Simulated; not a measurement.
How far is PAW off for LaPd₃?

```
La Pd
1.0
     4.22800    0.00000    0.00000
     0.00000    4.22800    0.00000
     0.00000    0.00000    4.22800
La Pd
1 3
Direct
  0.00000 0.00000 0.00000
  0.00000 0.50000 0.50000
  0.50000 0.00000 0.50000
  0.50000 0.50000 0.00000
```

Atoms are numbered in the order listed.

The cell comes from COD entry 1523422, which wasn't checked; take it as a given geometry.

Spin polarisation is left out, and whether a magnetic state lies lower isn't shown here.

No spin–orbit coupling, which matters for the heavy atoms here.

Methods: DFT, PBEsol, PAW with the program's default frozen-core files, scalar-relativistic; DFT, PBEsol, all-electron LAPW, scalar-relativistic.

For PAW: a Γ-centred 9×9×9 k mesh, Fermi–Dirac smearing of 0.03 eV, cutoff 420 eV, no spin polarisation; the PAW files were made with PBE, and the program remakes their frozen cores for this functional. LAPW targets a basis error of 1 meV/atom. The runs share mesh, smearing and spin set-up. Plane-wave (PAW) pressures include the program's estimate of the Pulay term.

Stress and pressure are positive in compression.

Levels count from the Fermi level.

PAW results:

| quantity | PAW |
| --- | --- |
| pressure (GPa) | -6.26 |
| highest filled level at Γ (eV) | -0.295 |
| lowest empty level at Γ (eV) | 2.671 |
| highest filled level at M (eV) | -0.579 |
| lowest empty level at M (eV) | 2.030 |

What does full-potential LAPW give for the same quantities?


| quantity | LAPW |
| --- | --- |
| pressure (GPa) | -6.27 |
| highest filled level at Γ (eV) | -0.296 |
| lowest empty level at Γ (eV) | 2.678 |
| highest filled level at M (eV) | -0.576 |
| lowest empty level at M (eV) | 2.031 |

Timing: of two timed runs behind this (inputs of 4 atoms), the shorter took 15 s of wall time and the longer 38 s, on one thread of Intel Xeon 6975P-C (Granite Rapids). Launch command: `dft run input.yaml --threads 1 --pin off --max-ram 4096MiB --backend cpu --events-out ev --progress --plain --runs-dir out`. The hosts were shared, and the program was a development build.
